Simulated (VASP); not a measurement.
# CrCuO2 (R-3m) in VASP: further runs, part 2 of 2

VASP 6.6.1.

## Step 4: Single point, PBE, collinear spin, ferromagnetic start

File INCAR:

```
SYSTEM = CrCuO2
  PREC = Accurate
  ENCUT = 520
  EDIFF = 1E-6
  ISMEAR = -1
  SIGMA = 0.05
  LREAL = .False.
  LASPH = .True.
  NELM = 150
  ALGO = Normal
  ISIF = 2
  LWAVE = .False.
  LCHARG = .False.
  ISPIN = 2
  MAGMOM = 2.1 4.5 0 0
  LORBIT = 11
  LMAXMIX = 4
  GGA = PE
```

File KPOINTS:

```
Automatic mesh
0
Gamma
  10 10 10
  0 0 0
```

File POSCAR:

```
CrCuO2
1.0
    1.4867000000      0.8583466452      5.7000000000
   -1.4867000000      0.8583466452      5.7000000000
    0.0000000000     -1.7166932904      5.7000000000
Cu Cr O
1 1 2
Direct
    0.0000000000      0.0000000000      0.0000000000
    0.5000000000      0.5000000000      0.5000000000
    0.8920800000      0.8920800000      0.8920800000
    0.1079200000      0.1079200000      0.1079200000
```

Potentials or basis: VASP PAW PBE potentials, release 64 (Cu, Cr_pv, O).

Started as:

```sh
cat potpaw_PBE.64/Cu/POTCAR potpaw_PBE.64/Cr_pv/POTCAR potpaw_PBE.64/O/POTCAR > POTCAR
mpirun -np 1 vasp_std > vasp.out
```

OUTCAR:

```text
SYSTEM = CrCuO2
   PREC = Accurate
   ENCUT = 520
   EDIFF = 1E-6
   ISMEAR = -1
   LREAL = .False.
   LASPH = .True.
   NELM = 150
   ISIF = 2
   ISPIN = 2
   LORBIT = 11
   GGA = PE

 ion  position               nearest neighbor table
   1  0.000  0.000  0.000-   3 1.85   4 1.85
   2  0.500  0.500  0.500-   4 1.99   3 1.99   4 1.99   4 1.99   3 1.99   3 1.99
   3  0.892  0.892  0.892-   1 1.85   2 1.99   2 1.99   2 1.99
   4  0.108  0.108  0.108-   1 1.85   2 1.99   2 1.99   2 1.99

  LATTYP: Found a trigonal (rhomboedric) cell.
 ALAT       =     5.9529014651
 COS(alpha) =     0.8752561078

  Lattice vectors:

 A1 = (   1.4867000000,   0.8583466452,   5.7000000000)
 A2 = (  -1.4867000000,   0.8583466452,   5.7000000000)
 A3 = (   0.0000000000,  -1.7166932904,   5.7000000000)

Analysis of symmetry for initial positions (statically):
=====================================================================
 Subroutine PRICEL returns:
 Original cell was already a primitive cell.

 Routine SETGRP: Setting up the symmetry group for a
 trigonal (rhombohedral) supercell.

 Subroutine GETGRP returns: Found 12 space group operations
 (whereof 12 operations were pure point group operations)
 out of a pool of 12 trial point group operations.

The static configuration has the point symmetry D_3d.

Analysis of symmetry for dynamics (positions and initial velocities):
=====================================================================
 Subroutine PRICEL returns:
 Original cell was already a primitive cell.

 Routine SETGRP: Setting up the symmetry group for a
 trigonal (rhombohedral) supercell.

 Subroutine GETGRP returns: Found 12 space group operations
 (whereof 12 operations were pure point group operations)
 out of a pool of 12 trial point group operations.

The dynamic configuration has the point symmetry D_3d.

Analysis of structural, dynamic, and magnetic symmetry:
=====================================================================
 Subroutine PRICEL returns:
[... 165 lines left out ...]
 cond. band min:       7.1713058914   @ k =   0.4000   0.4000   0.1000
 fundamental gap:      1.1046600030
 Fermi energy:         6.6478132160

 spin component 1

 k-point     1 :       0.0000    0.0000    0.0000
  band No.  band energies     occupation
      1     -38.2927      1.00000
      2     -38.2292      1.00000
      3     -38.2292      1.00000
      4     -14.2458      1.00000
      5     -12.7366      1.00000
      6      -2.2172      1.00000
[... 637 lines left out ...]
     23      11.5254      0.00000
     24      13.8033      0.00000

 [... further k-points ...]

 spin component 2

 k-point     1 :       0.0000    0.0000    0.0000
  band No.  band energies     occupation
      1     -35.3402      1.00000
      2     -35.3402      1.00000
      3     -35.3376      1.00000
      4     -14.1525      1.00000
      5     -12.6885      1.00000
      6      -1.8671      1.00000
[... 637 lines left out ...]
     23      14.0133      0.00000
     24      15.5667      0.00000

 [... further k-points ...]

------------------------ aborting loop because EDIFF is reached ----------------------------------------

  FORCE on cell =-STRESS in cart. coord.  units (eV):
  Direction    XX          YY          ZZ          XY          YZ          ZX
  --------------------------------------------------------------------------------------
  -------------------------------------------------------------------------------------
  Total        1.2912984      1.2912984      1.3831759      0.0000000      0.0000000      0.0000000
  in kB       47.4050964     47.4050964     50.7780300      0.0000000      0.0000000      0.0000000
  external PRESSURE =      48.5294076 kB  Pullay stress =       0.0000000 kB

 VOLUME and BASIS-vectors are now :
 -----------------------------------------------------------------------------
  energy-cutoff  :      520.00
  volume of cell :       43.64
      direct lattice vectors                 reciprocal lattice vectors
     1.486700000  0.858346645  5.700000000     0.336315329  0.194171746  0.058479532
    -1.486700000  0.858346645  5.700000000    -0.336315329  0.194171746  0.058479532
     0.000000000 -1.716693290  5.700000000     0.000000000 -0.388343492  0.058479532

 POSITION                                       TOTAL-FORCE (eV/Angst)
 -----------------------------------------------------------------------------------
      0.00000      0.00000      0.00000         0.000000      0.000000      0.000000
      0.00000      0.00000      8.55000        -0.000000     -0.000000     -0.000000
      0.00000      0.00000     15.25457         0.000000     -0.000000     -0.044647
      0.00000      0.00000      1.84543         0.000000      0.000000      0.044647
 -----------------------------------------------------------------------------------
    total drift:                                0.000000      0.000000     -0.000000

  FREE ENERGIE OF THE ION-ELECTRON SYSTEM (eV)
  ---------------------------------------------------
  free  energy   TOTEN  =       -28.8828260442 eV

  energy  without entropy=      -28.8828253804  energy(sigma->0) =      -28.88282571

 total charge

# of ion       s       p       d       tot
------------------------------------------
    1        0.430   0.317   9.217   9.965
    2        0.296   6.347   4.103  10.745
    3        1.554   3.502   0.000   5.056
    4        1.554   3.502   0.000   5.056
--------------------------------------------------
tot          3.833  13.669  13.320  30.822

 magnetization (x)

# of ion       s       p       d       tot
------------------------------------------
    1        0.019   0.009   0.004   0.033
    2        0.029   0.027   2.771   2.827
    3       -0.001   0.000   0.000  -0.001
    4       -0.001   0.000   0.000  -0.001
--------------------------------------------------
tot          0.046   0.036   2.775   2.857
```

Run time: 13 min. Hardware: 1 thread of Intel Xeon Platinum 8488C (Sapphire Rapids), shared host; peak memory 0.55 GiB.

What came out:

```yaml
Free_energy: -28.8828 eV
Pressure: 4.9 GPa
Largest_force: 0.045 eV/Å
Band_gap_on_the_k_mesh: 1.10 eV, indirect (least direct gap 1.27 eV)
Net_moment: 3.00 μB per cell
Site_moments: Cu +0.03; Cr +2.83; O -0.00 μB
Valence_electrons_inside_the_program's_atomic_spheres: Cu 9.96; Cr 10.74; O 5.06
```

Forces on the atoms (eV/Å):
```
Cu   0.000  0.000  0.000
Cr   0.000  0.000  0.000
O    0.000  0.000 -0.045
O    0.000  0.000  0.045
```

Levels at points of the mesh, in eV from the valence-band top:
Spin up:
```tsv
k point	band 15	band 16	band 17	band 18	band 19	band 20	band 21	band 22	band 23	band 24
(0.00, 0.00, 0.00)	-1.93	-1.93	-1.16	-1.16	-0.81	2.13	2.92	2.92	5.46	6.58
(0.50, 0.00, 0.00)	-1.49	-1.37	-0.63	-0.55	-0.35	2.28	2.66	2.86	5.46	5.75
(0.50, 0.50, 0.00)	-1.56	-1.42	-0.55	-0.53	-0.15	2.22	2.71	2.87	5.46	6.57
(0.50, 0.50, 0.50)	-1.24	-1.24	-1.15	-1.15	-0.24	2.71	2.71	3.17	5.16	5.47
```
Spin down:
```
           k point  band 14  band 15  band 16  band 17  band 18  band 19
(0.00, 0.00, 0.00)    -2.16    -1.77    -1.77     1.38     1.86     1.86
(0.50, 0.00, 0.00)    -1.54    -1.46    -0.59     1.12     2.71     2.80
(0.50, 0.50, 0.00)    -1.71    -1.54    -0.81     1.70     2.79     2.80
(0.50, 0.50, 0.50)    -2.16    -1.14    -1.14     1.85     1.85     2.67
```

Caveat: only a ferromagnetic start was run, and an antiferromagnetic order may lie lower in energy.

## Step 5: For comparison

An earlier run on the cell as given: functional PBEsol; potentials or basis VASP PAW PBE potentials, release 64 (Cu, Cr_pv, O); cutoff 520 eV; k mesh 10 × 10 × 10; occupations fermi-dirac, width 0.05 eV; collinear spin, ferromagnetic start; starting moments [0.6, 3.0, 0.0, 0.0] μB.

* Pressure: -3.0 GPa
* Largest force: 0.087 eV/Å
* Band gap on the k mesh: 0.97 eV, indirect (least direct gap 1.11 eV)
* Net moment: 3.00 μB per cell
* Site moments: Cu +0.03; Cr +2.82; O -0.01 μB
* Valence electrons inside the program's atomic spheres: Cu 9.96; Cr 10.76; O 5.03

## Step 6: Overview

| level | potentials or basis | smearing | ladder | gap on the mesh (eV) | pressure (GPa) | moment (μB) | largest force (eV/Å) |
| --- | --- | --- | --- | --- | --- | --- | --- |
| PBE | VASP PAW PBE potentials, release 64 (Cu_pv, Cr_pv, O) | gaussian 0.1 eV | - | 1.10 | 4.0 | 3.00 | - |
| PBE | VASP PAW PBE potentials, release 64 (Cu, Cr_pv, O) | fermi-dirac 0.05 eV | - | 1.10 | 4.9 | 3.00 | 0.04 |
| PBEsol | VASP PAW PBE potentials, release 64 (Cu, Cr_pv, O) | fermi-dirac 0.05 eV | free | 0.97 | -3.0 | 3.00 | 0.09 |

Alike in all rows: task single point; spin collinear, ferromagnetic start; cell as given; k mesh 10 × 10 × 10; cutoff (eV) 520.

Caveats: only a ferromagnetic start was run, and an antiferromagnetic order may lie lower in energy; the PAW data sets were made with another functional, which shifts forces and pressure a little (some runs).

Absolute energies hang on the potentials; compare differences alone.
